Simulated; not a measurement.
One structure, 3 elements: CdCl2, CdBr2, CdI2

Plane-wave DFT with scalar-relativistic PAW potentials, cutoff 420 eV, Γ-centred meshes chosen by cell and gap, Gaussian smearing with energies taken to zero width. Every cell was relaxed (cell and atoms) in a run of its own, within the symmetry of its start. Functional: PBEsol.

All members share space group R-3m and the same sites; only the element on one set of sites changes (Cl, Br, I). Members needn't be the stable form of their composition. Energies over the elements, where given, are against the elements' standard states in the same functional (H₂, N₂, O₂ and halogens uncorrected, Hg as a solid). The first member:

Space group R-3m:H (No. 166). a = 3.820 Å, b = 3.820 Å, c = 18.685 Å, α = 90.00°, β = 90.00°, γ = 120.00°
```
atom site symmetry x y z
  Cd    3a       -3m  0.0000  0.0000  0.0000
  Cl    6c        3m  0.0000  0.0000  0.7430
```

| compound | V (Å³/atom) | a (Å) | c (Å) | gap on mesh (eV) | energy over elements (eV/atom) |
| --- | --- | --- | --- | --- | --- |
| CdCl2 | 26.24 | 3.820 | 18.685 | 3.62 | -1.154 |
| CdI2 | 36.28 | 4.226 | 21.111 | 2.10 | -0.563 |

**Question.** Predict the member with Br.

**Answer.** V (Å³/atom) 29.88, a (Å) 3.969, c (Å) 19.709, gap on mesh (eV) 2.86, energy over elements (eV/atom) -0.859. Interpolating linearly in period between Cl and I would give 31.26 Å³/atom (4.6 % too large) and a gap of 2.86 eV, with -0.858 eV/atom over the elements. Over the whole series the volume grows at each step down the group; the gap narrows; binding against the elements weakens. The p levels of the anion rise down the group and lift the valence band, the usual cause of such narrowing. Less electronegative, larger anions gain less from charge transfer and lattice energy, in line with the weaker binding.

Spin-orbit coupling is left out, which matters for the bands of heavy elements. An odd mesh misses points on the zone edge, so a gap read on it can be too wide. Each cell of CdBr2, CdCl2, CdI2 holds layers, and where no dispersion correction was added their binding is poorly described.

Cost: 7 timed runs behind this (inputs of 2 to 4 atoms) needed 0.98 to 39 s of wall time each (median 6.5 s), on 1 to 4 threads of Arm Neoverse V1 or Intel Xeon Platinum 8375C (Ice Lake), where recorded. Launch command of the longest: `dft run input.yaml --threads 2 --pin off --max-ram 5120MiB --backend cpu --events-out ev --progress --plain --runs-dir out`. Some hosts were shared with other jobs. The program was a development build.
